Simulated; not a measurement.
In$_{2}$O$_{3}$ (R-3c), one atom moved along a line

These are results of an electronic-structure code, DFT LDA, scalar-relativistic, plane waves, PAW, not measurements. The runs took a 420 eV cutoff, a Γ-centred 6×6×6 mesh and Gaussian smearing (0.05 eV). No spin polarisation. Energies are free energies at this smearing, counted from the undisturbed cell; pressure is positive in compression.

Zero of the scan (relaxed at this level; this form isn't the usual structure):

```
In O
1.0
     2.73089    1.57668    4.79072
    -2.73089    1.57668    4.79072
     0.00000   -3.15336    4.79072
In O
4 6
Cartesian
  0.0000 0.0000 5.1406
  0.0000 0.0000 2.0455
  0.0000 0.0000 9.2315
  0.0000 0.0000 12.3267
  -1.1168 1.5767 8.3838
  -0.8071 -1.7555 8.3838
  1.9238 0.1788 8.3838
  1.1168 -1.5767 5.9884
  0.8071 1.7555 5.9884
  -1.9238 -0.1788 5.9884
```

Atom 1 (In) is moved by x along the Cartesian unit vector (0.000, 0.000, -1.000); the cell and all other atoms stay fixed.

| x (Å) | ΔE (meV/cell) |
| --- | --- |
| -0.2000 | 222.4 |
| -0.1500 | 130.8 |
| -0.1000 | 60.7 |
| -0.0500 | 15.8 |
| 0.0000 | 0.0 |
| 0.0500 | 17.1 |
| 0.1000 | 70.9 |
| 0.1500 | 165.5 |
| 0.1750 | 229.2 |
| 0.2000 | 304.7 |

(1) Predict the pressure (GPa) at each point.

Answers

(1)
```tsv
x (Å)	pressure (GPa)
-0.2000	0.2
-0.1500	0.0
-0.1000	-0.1
-0.0500	-0.1
0.0000	0.0
0.0500	0.2
0.1000	0.6
0.1500	1.0
0.1750	1.3
0.2000	1.7
```

Cost: 10 of the runs behind this (LDA single point; inputs of 10 atoms) took 24 to 34 s of wall time each (median 26 s), on 2 threads of Intel Xeon at 2.5 GHz (Skylake/Cascade Lake). Launch command: `dft run input.yaml --threads 2 --pin off --max-ram 5120MiB --backend cpu --events-out ev --progress --plain --runs-dir out`. The hosts were shared, so the times are rough. The program was a development build.
